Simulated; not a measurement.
LiTaS2 (P6_3/mmc) from a database structure at its r2SCAN geometry, run at 3 levels of theory. No magnetic order and no zero-point or thermal motion.

The PBE+SOC input:
```yaml
crystal:
  lattice:
    - [3.3481516834, 0.0, 0.0]
    - [-1.6740758417, 2.8995844135, 0.0]
    - [0.0, 0.0, 12.9157036375]
  atoms:
    - { symbol: Li, position: [0.0, 0.0, 0.5] }
    - { symbol: Li, position: [0.0, 0.0, 0.0] }
    - { symbol: Ta, position: [0.0, 0.0, 0.75] }
    - { symbol: Ta, position: [0.0, 0.0, 0.25] }
    - { symbol: S, position: [0.6666666667, 0.3333333333, 0.6283011992] }
    - { symbol: S, position: [0.3333333333, 0.6666666667, 0.3716988008] }
    - { symbol: S, position: [0.3333333333, 0.6666666667, 0.1283011992] }
    - { symbol: S, position: [0.6666666667, 0.3333333333, 0.8716988008] }
kpoints:
  mp_grid: { grid: [12, 12, 2] }
  band_path:
    path:
      - [0.0, 0.0, 0.0]
      - [0.5, 0.0, 0.0]
      - [0.3333333333, 0.3333333333, 0.0]
      - [0.0, 0.0, 0.5]
      - [0.5, 0.0, 0.5]
      - [0.3333333333, 0.3333333333, 0.5]
      - [0.174479, 0.174479, 0.0]
      - [0.1, 0.0, 0.0]
    npoints: 1
hamiltonian:
  xc: pbe
scf:
  occupations: { method: fermi_dirac, width: 0.02 }
  n_extra_bands: 12
magnetization:
  noncollinear: true
  spin_orbit: true
output:
  forces: true
  stress: true
  eigenvalues: true
```

Main results, then, where recorded, the levels near the gap in eV from the Fermi energy (columns number the bands from 0), one row a point of the path (Γ, M, K, A, L, H, K–Γ (0.48), Γ–M (0.20)):
```
Crystal: 8 atoms, lattice volume = 125.389 Å³
Symmetry: 24 space group operations + 24 with time reversal
Magnetic group: BNS 194.264 (UNI 1494)
```
```
Basis set: ecut = 420 eV, 2515 PW (Γ)
k-points: 38 of 288
SCF converged after 8 iterations
Free energy (F): -23937.551487 eV
Fermi energy:    11.804907 eV
--- Forces (eV/Å), atoms counted from 1 ---
  atom   1  Li      0.00000      0.00000      0.00000
  atom   2  Li      0.00000      0.00000      0.00000
  atom   3  Ta      0.00000      0.00000      0.00000
  atom   4  Ta      0.00000      0.00000      0.00000
  atom   5  S       0.00000      0.00000    -0.11908
  atom   6  S       0.00000      0.00000      0.11908
  atom   7  S       0.00000      0.00000    -0.11908
  atom   8  S       0.00000      0.00000      0.11908
--- Stress (GPa, compression-positive) ---
        0.991039       0.000000       0.000000
        0.000000       0.991039       0.000000
        0.000000       0.000000       1.339929
  P = ⅓ Tr σ = 1.1073 GPa (11.073 kbar)
```
```tsv
band_48	band_49	band_50	band_51	band_52	band_53	band_54	band_55	band_56	band_57	band_58	band_59	band_60	band_61
-3.083	-3.083	-3.072	-3.072	-1.350	-1.350	-0.338	-0.338	1.216	1.216	1.239	1.239	1.371	1.371
-3.523	-3.523	-3.217	-3.217	-2.221	-2.221	-1.826	-1.826	1.879	1.879	2.013	2.013	2.106	2.106
-4.357	-4.357	-4.319	-4.319	-0.932	-0.932	-0.656	-0.656	0.905	0.905	0.949	0.949	1.601	1.601
-3.077	-3.077	-3.077	-3.077	-0.706	-0.706	-0.706	-0.706	1.220	1.220	1.220	1.220	1.411	1.411
-3.374	-3.374	-3.374	-3.374	-1.961	-1.961	-1.961	-1.961	1.827	1.827	1.827	1.827	2.273	2.273
-4.296	-4.296	-4.236	-4.236	-0.906	-0.906	-0.623	-0.623	0.878	0.878	0.952	0.952	1.283	1.283
-3.884	-3.884	-3.144	-3.144	-1.803	-1.803	-1.605	-1.605	0.371	0.371	1.194	1.194	1.621	1.621
-3.297	-3.297	-2.905	-2.905	-1.372	-1.372	-0.624	-0.624	0.958	0.958	1.150	1.150	1.386	1.386
```

PBE+SOC gives an indirect gap of 0.71 eV, from Γ to K–Γ (0.48 of the way from K); the least direct gap is 1.50 eV at H.

r2SCAN. Against the first input these blocks differ (the band path and keys that only write files left aside):
```yaml
hamiltonian:
  xc: r2scan
scf:
  occupations: { method: fixed }
  n_extra_bands: 6
```
(magnetization left out)

```
Basis set: ecut = 500 eV, 3143 PW (Γ)
k-points: 38 of 288
SCF converged after 7 iterations
Free energy (F): -23933.748896 eV
Fermi energy:    11.435403 eV
--- Forces (eV/Å), atoms counted from 1 ---
  atom   1  Li      0.00000      0.00000      0.00000
  atom   2  Li      0.00000      0.00000      0.00000
  atom   3  Ta      0.00000      0.00000      0.00000
  atom   4  Ta      0.00000      0.00000      0.00000
  atom   5  S       0.00000      0.00000    -0.00005
  atom   6  S       0.00000      0.00000      0.00005
  atom   7  S       0.00000      0.00000    -0.00005
  atom   8  S       0.00000      0.00000      0.00005
--- Stress (GPa, compression-positive) ---
        0.000818       0.000000       0.000000
        0.000000       0.000818       0.000000
        0.000000       0.000000      -0.003673
  P = ⅓ Tr σ = -0.0007 GPa (-0.007 kbar)
```
```tsv
band_24	band_25	band_26	band_27	band_28	band_29	band_30
-2.996	-2.996	-1.046	0.000	1.804	1.804	1.811
-3.412	-3.131	-1.975	-1.590	2.534	2.647	2.726
-4.247	-4.247	-0.505	-0.505	1.365	1.383	2.129
-3.004	-3.004	-0.394	-0.394	1.787	1.787	1.787
-3.265	-3.265	-1.726	-1.726	2.479	2.479	2.766
-4.181	-4.181	-0.479	-0.479	1.374	1.374	1.823
-3.839	-3.037	-1.498	-1.390	0.862	1.649	2.227
-3.185	-2.783	-1.076	-0.308	1.457	1.647	1.855
```

With r2SCAN the valence top lies at Γ and the conduction bottom at K–Γ (0.48 of the way from K), 0.86 eV higher; the smallest vertical gap, at Γ–M (0.17 of the way from Γ), is 1.76 eV. The mean stress is close to zero (0.00 GPa).

HSE06. Against the first input these blocks differ (the band path and keys that only write files left aside):
```yaml
kpoints:
  mp_grid: { grid: [6, 6, 2] }
hamiltonian:
  xc: hse06
scf:
  occupations: { method: fixed }
  n_extra_bands: 6
```
(magnetization left out)

```
Basis set: ecut = 420 eV, 2515 PW (Γ)
k-points: 14 of 72
Exchange kernel: α = 0.2500, screened, ω = 0.2079 Å⁻¹, Wigner–Seitz truncation, v(0) = 1045.4682 eV·Å³, q-mesh 6×6×2
hybrid outer 1: dexx = +1.753e-2 eV, tail = 2.61e-5 eV
hybrid outer 2: dexx = +1.470e-6 eV, tail = 2.14e-8 eV, Δε = 1.42e-3 eV, ΔF = 1.64e-3 eV/Å
hybrid SCF converged: 2 outer / 12 inner (+5 warm-up)
Free energy (F): -23896.495995 eV
Fermi energy:    11.300681 eV
--- Forces (eV/Å), atoms counted from 1 ---
  atom   1  Li      0.00000      0.00000      0.00000
  atom   2  Li      0.00000      0.00000      0.00000
  atom   3  Ta      0.00000      0.00000      0.00000
  atom   4  Ta      0.00000      0.00000      0.00000
  atom   5  S       0.00000      0.00000      0.10106
  atom   6  S       0.00000      0.00000    -0.10106
  atom   7  S       0.00000      0.00000      0.10106
  atom   8  S       0.00000      0.00000    -0.10106
--- Stress (GPa, compression-positive) ---
       -1.775260       0.000000       0.000000
        0.000000      -1.775260       0.000000
        0.000000       0.000000      -1.230333
  P = ⅓ Tr σ = -1.5936 GPa (-15.936 kbar)
```
```tsv
band_24	band_25	band_26	band_27	band_28	band_29	band_30
-3.223	-3.223	-1.126	0.000	2.200	2.200	2.205
-3.706	-3.407	-2.185	-1.778	2.898	2.979	3.116
-4.590	-4.590	-0.537	-0.537	1.645	1.666	2.539
-3.230	-3.230	-0.425	-0.425	2.184	2.184	2.184
-3.550	-3.550	-1.922	-1.922	2.826	2.826	3.273
-4.525	-4.525	-0.508	-0.508	1.656	1.656	2.188
-4.183	-3.312	-1.636	-1.518	1.139	2.012	2.642
-3.424	-3.042	-1.166	-0.331	1.802	2.029	2.252
```

HSE06 gives an indirect gap of 1.14 eV, from Γ to K–Γ (0.48 of the way from K); the least direct gap is 2.13 eV at Γ–M (0.20 of the way from Γ). With the atoms held, the mean pressure is -1.6 GPa (compression positive). (The program warns that its thresholds are loose for a hybrid's stress.)

Small level splittings and stresses of the hybrids carry the error of their coarser meshes.

Totals of different functionals, or with and without spin-orbit coupling, can't be compared.

Only the levels marked +SOC include spin-orbit coupling.

Cost: 6 timed runs behind this (inputs of 8 atoms) needed 3.2 to 68 s of wall time each (median 10 s), on 4 threads of Intel Xeon Platinum 8488C (Sapphire Rapids). Among them: PBE band structure, 3.2 s; r2SCAN single point, 4.2 s; PBE relaxation, 6.7 s; r2SCAN relaxation, 18 s; HSE06 single point, 68 s. Launch command: `dft run input.yaml --threads 4 --pin off --max-ram 5529MiB --backend cpu --events-out ev --progress --plain --runs-dir out`. This isn't a like-for-like benchmark. The hosts were shared with other jobs. The program was a development build.
